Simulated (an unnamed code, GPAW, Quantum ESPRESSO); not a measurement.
# PdCu3: energy against volume and a worked fit

It takes space group Pm-3m (No. 221, cubic). The conventional cell has a = 3.690 Å, b = 3.690 Å, c = 3.690 Å, α = 90.00°, β = 90.00°, γ = 90.00°. Pd (site symmetry m-3m) is surrounded by 12 Cu at 2.61 Å. Cu (site symmetry 4/mmm) is surrounded by 4 Pd at 2.61 Å and 8 Cu at 2.61 Å.

The cell was scaled at fixed shape and fractions and run with the unnamed code, all-electron LAPW, scalar-relativistic; PBEsol, k mesh 7 × 7 × 7 on the cell of 4 atoms, fermi-dirac occupations of 0.05 eV, no spin polarisation, no spin-orbit coupling. Energies are those that the program minimises, any entropy of the smearing included. For a metal such a mesh isn't converged to the digits shown.

| V (Å³/atom) | energy over the lowest row (meV/atom) |
| --- | --- |
| 11.8072 | 7.49 |
| 12.0584 | 0.66 |
| 12.3096 | 0.00 |
| 12.5609 | 4.79 |
| 12.8121 | ? |
| 13.0633 | 28.21 |
| 13.3145 | 45.76 |

Question: Fit the third-order Birch-Murnaghan form, give V0, B0 and B′, and predict the energy left open.

Answer: With y = (V0/V)^(2/3), E = E0 + (9 V0 B0/16) [(y - 1)³ B′ + (y - 1)² (6 - 4y)]. Least squares through the rows shown give V0 = 12.2114 Å³/atom, E0 = -0.43 meV, B0 = 177.1 GPa (1 eV/Å³ = 160.218 GPa) and B′ = 5.11, with a largest miss of 0.01 meV. At V = 12.8121 the form with these constants gives 14.38 meV; the run gave 14.39 meV an atom. Other set-ups at this level, from all their volumes (Å³/atom, GPa): GPAW, PAW data sets generated for this functional: V0 12.332, B0 173.2; Quantum ESPRESSO, GBRV 1.5 PBEsol: V0 12.255, B0 177.1.

Wall times with 4 atoms in the input: PBEsol equation of state in the unnamed code, 76 s on 2 threads of Intel Xeon Platinum 8488C (Sapphire Rapids). The hosts were shared, and the unnamed code was a development build. Quantum ESPRESSO was version 7.5.
